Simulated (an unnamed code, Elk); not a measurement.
# Ti: computed DOS

Space group Im-3m (No. 229). a = 3.252 Å, b = 3.252 Å, c = 3.252 Å, α = 90.00°, β = 90.00°, γ = 90.00°
| atom | site | symmetry | x | y | z |
| --- | --- | --- | --- | --- | --- |
| Ti | 2a | m-3m | 0.0000 | 0.0000 | 0.0000 |

The runs use the primitive cell with vectors (-1.626, 1.626, 1.626), (1.626, -1.626, 1.626), (1.626, 1.626, -1.626) Å, to which the k mesh refers.

The cell is the one relaxed in the Materials Project (mp-73), not relaxed further here; entries there can be hypothetical.

Computed with Elk 11.2.3 with local patches, DFT, PBE, all-electron APW+lo, Dirac cores, scalar-relativistic bands.

The runs use a Γ-centred 12×12×12 k mesh, Fermi–Dirac smearing of 0.0544 eV, R·Kmax = 8 on the mean sphere radius, lmax = 10, no spin polarisation; the unnamed code's LAPW agrees with Elk's plain run of this crystal in finding no gap (where the two part, Elk's levels and gaps are left out).

States per eV and cell, averaged over 0.4 eV, from -5.9 to 5.9 eV, with energies (bin centres) from the Fermi level; empty bins are left out. The partial columns, the largest 4 alone, are parts inside the muffin-tin spheres by angular momentum, or the part between the spheres (interstitial), summed over atoms of an element.

```csv
E (eV),total,Ti d,interstitial,Ti p,Ti s
-5.8,0.02,0.00,0.01,0.00,0.01
-5.4,0.06,0.00,0.04,0.00,0.02
-5.0,0.09,0.00,0.06,0.00,0.03
-4.7,0.12,0.00,0.07,0.01,0.04
-4.3,0.15,0.00,0.09,0.01,0.05
-3.9,0.19,0.01,0.11,0.01,0.05
-3.5,0.24,0.02,0.14,0.02,0.06
-3.1,0.31,0.04,0.17,0.03,0.07
-2.7,0.48,0.11,0.25,0.04,0.09
-2.3,0.79,0.27,0.37,0.05,0.11
-2.0,1.17,0.51,0.49,0.06,0.10
-1.6,1.28,0.65,0.50,0.07,0.06
-1.2,0.78,0.43,0.28,0.04,0.02
-0.8,1.07,0.65,0.34,0.06,0.00
-0.4,2.27,1.47,0.66,0.13,0.00
0.0,2.35,1.51,0.67,0.15,0.01
0.4,2.13,1.38,0.58,0.14,0.01
0.7,1.23,0.88,0.28,0.06,0.00
1.1,0.46,0.37,0.08,0.01,0.00
1.5,0.49,0.40,0.07,0.01,0.00
1.9,1.02,0.86,0.14,0.02,0.01
2.3,1.93,1.67,0.22,0.02,0.01
2.7,2.45,2.20,0.22,0.02,0.01
3.1,3.12,2.86,0.22,0.02,0.01
3.4,2.18,1.97,0.16,0.03,0.02
3.8,1.16,1.03,0.09,0.03,0.01
4.2,0.64,0.54,0.06,0.03,0.01
4.6,0.54,0.42,0.07,0.04,0.01
5.0,0.47,0.34,0.08,0.04,0.01
5.4,0.42,0.28,0.08,0.05,0.01
5.8,0.38,0.23,0.09,0.05,0.01
```

Problem. Which of the resolved shells contributes most within 0.3 eV of the Fermi level?

Solution. Ti d, with 64 % of all states there; Ti p follows with 7 %.

Problem. Where is the centre of the filled Ti d states between -15 eV and the top of the filled states?

Solution. -0.99 eV from the Fermi level.

Wall-clock: unnamed code, 4.9 s on one thread of Intel Xeon 6975P-C (Granite Rapids). The unnamed code was a development build.
